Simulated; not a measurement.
## Charge transition levels of the Fe on the W site in WS2, term by term

Theory: DFT PBE, scalar-relativistic, plane waves, PAW. Run with 420 eV cutoff, 2×2×2 k-mesh, shifted by half a step, Gaussian smearing of 0.01 eV, collinear spin.

Host crystal, relaxed:

```yaml
crystal:
  lattice:
    - [1.59387, 0.92022, 7.47445]
    - [-1.59387, 0.92022, 7.47445]
    - [0.00000, -1.84045, 7.47445]
  atoms:
    - { symbol: W, position: [0.00068, 0.00068, 0.00068] }
    - { symbol: S, position: [0.40407, 0.40407, 0.40407] }
    - { symbol: S, position: [0.26395, 0.26395, 0.26395] }
```

The Fe on the W site was set at (0.001, 0.001, 0.001) of the host cell, in a supercell of 48 sites (1052 Å³), relaxed at fixed cell in each charge q. The host's Kohn–Sham gap is 1.64 eV and its static dielectric constant 8.8 (mean). For each charge: the supercell's free energy over the neutral one with q electrons exchanged at the valence band top, F(q) − F(0) + qE_v; the image-charge term; and the term that aligns the potential far from the defect with the host's.

Spin-orbit coupling is left out, which matters for the bands and energies of heavy elements.

```csv
q,F(q) − F(0) + qE_v (eV),image charge (eV),alignment (eV)
+1,-0.518,0.266,-0.202
0,0.000,0.000,0.000
-1,0.585,0.266,0.108
```

Question: Add the terms and find the levels between neighbouring charges, ε(q/q′) = [A(q′) − A(q)]/(q − q′), with and without the two corrections.

Answer: A(q): -0.454 eV for +1, 0.000 eV for 0, 0.958 eV for -1.
```
 level corrected (eV over E_v) uncorrected (eV)
(+1/0)                     0.45              0.52
(0/-1)                     0.96              0.58
```

As a check, a point charge in a simple cubic cell of this volume has q²αe²/(2εL) = 0.228 q² eV (e² = 14.40 eV Å, α = 2.837, L = 10.17 Å); the shape of the real cell and the anisotropy of ε can change it somewhat. The term grows as q², so it pushes donor levels down and acceptor levels up.

Question: Which of these charges is lowest with the Fermi level at the valence band top, at mid-gap and at the conduction band bottom?

Answer: The line A(q) + qE_F that lies lowest gives the charge: +1 at E_F = 0.00 eV, 0 at E_F = 0.82 eV, -1 at E_F = 1.64 eV. In charge +1 the cell has partly filled levels, from a carrier spread over the host's bands, a defect level that the small cell broadens into a band, or a degenerate defect level that the symmetric start can't split, so the levels beside it are doubtful. Charges beyond those computed could lie lower near the band edges.

Question: The neutral defect forms at 3.10 eV with atoms taken from and returned to the elements. What are the formation energies at those three Fermi levels, and what share of sites would hold the defect at 1200 K with E_F at mid-gap, if the host still stood at that temperature?

Answer: E_f = E_f(0) + A(q) + qE_F = 2.64, 3.10, 2.42 eV. In the dilute limit the share is exp(−E_f/k_BT) = exp(−3.095/0.1034) = 1.0×10⁻¹³, leaving out degeneracy and vibrational entropy. Both elements stand at their elemental potentials, a limit that the host or competing compounds often put out of reach. The small cell and the narrow Kohn–Sham gap leave errors of tenths of an eV or more, which change the share by orders of magnitude.

Cost: 6 of the runs behind this took 3.5 s to 5.8 min of wall time each (median 22 s), on 1 to 10 threads of various Intel Xeon processors (where recorded). For example: PBE single point, 14 s on 4 threads; PBE relaxation (2 runs), 3.9 to 5.8 min each on 4 threads. Launch command of the longest: `dft run input.yaml --threads 4 --pin off --max-ram 10240MiB --backend cpu --events-out ev --progress --plain --runs-dir out`. The times give a sense of scale, and aren't a controlled comparison. Some machines were shared, and the program was a development build.
